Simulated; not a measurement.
The system is NiS2 (Vaesite).

```
Ni S
1.0
     5.68730    0.00000    0.00000
     0.00000    5.68730    0.00000
     0.00000    0.00000    5.68730
Ni S
4 8
Cartesian
  0.0000 2.8436 2.8436
  2.8436 2.8436 0.0000
  2.8436 0.0000 2.8436
  0.0000 0.0000 0.0000
  2.2493 0.5943 5.0930
  0.5943 5.0930 2.2493
  5.0930 2.2493 0.5943
  3.4380 3.4380 3.4380
  3.4380 5.0930 0.5943
  5.0930 0.5943 3.4380
  0.5943 3.4380 5.0930
  2.2493 2.2493 2.2493
```

```yaml
Program: an electronic-structure code
Task: relaxation of cell and atoms
Functional: PBEsol
Potentials_or_basis: built-in PAW
Cutoff: "420 eV (not typed: the program's choice for these potentials)"
k_mesh: 5 × 5 × 5
Occupations: fermi-dirac, width 0.05 eV
Spin: collinear spin, ferromagnetic start
Starting_moments: "[1.0, 1.0, 1.0, 1.0, 0.0, 0.0, 0.0, 0.0, 0.0, 0.0, 0.0, 0.0] μB"
```

At the start: volume 15.33 Å³/atom.

**Question.** Where does the relaxation end?

**Answer.** It ends after 6 steps and the volume is 14.00 Å³/atom (-8.7 %); space group Pa-3 (No. 205, to 0.05 Å); moment 0.00 μB per cell.

Step by step:
```tsv
step	energy change (eV)	largest force (eV/Å)	volume (Å³)
1	0.0000	0.4756	183.96
2	-0.4434	0.3677	173.71
3	-0.5342	0.1354	166.69
4	-0.5419	0.0331	168.05
5	-0.5422	0.0033	168.03
6	-0.5397	0.0033	168.03
```

Final structure:
```yaml
crystal:
  lattice:
    - [5.51818, 0.00000, 0.00000]
    - [0.00000, 5.51818, 0.00000]
    - [0.00000, 0.00000, 5.51818]
  atoms:
    - { symbol: Ni, position: [0.00000, 0.50000, 0.50000] }
    - { symbol: Ni, position: [0.50000, 0.50000, 0.00000] }
    - { symbol: Ni, position: [0.50000, 0.00000, 0.50000] }
    - { symbol: Ni, position: [0.00000, 0.00000, 0.00000] }
    - { symbol: S, position: [0.39045, 0.10955, 0.89045] }
    - { symbol: S, position: [0.10955, 0.89045, 0.39045] }
    - { symbol: S, position: [0.89045, 0.39045, 0.10955] }
    - { symbol: S, position: [0.60955, 0.60955, 0.60955] }
    - { symbol: S, position: [0.60955, 0.89045, 0.10955] }
    - { symbol: S, position: [0.89045, 0.10955, 0.60955] }
    - { symbol: S, position: [0.10955, 0.60955, 0.89045] }
    - { symbol: S, position: [0.39045, 0.39045, 0.39045] }
```

Caveat: the plane-wave basis is chosen anew once the cell has moved, so the energies of steps on either side of that aren't comparable; the PAW data sets come from PBE, with cores solved anew for the run's functional, which leaves a small shift of forces and pressure; the starting moments weren't kept.

Time and hardware: the PBEsol cell relaxation behind this (12 atoms in its input) took 50 s of wall time on 4 threads of Arm Neoverse V1, with a peak memory of 0.79 GiB. Command: `dft run input.yaml --threads 4 --pin off --max-ram 11264MiB --backend cpu --events-out ev --progress --plain --runs-dir out`. The host was shared with other jobs. The program was a development build.
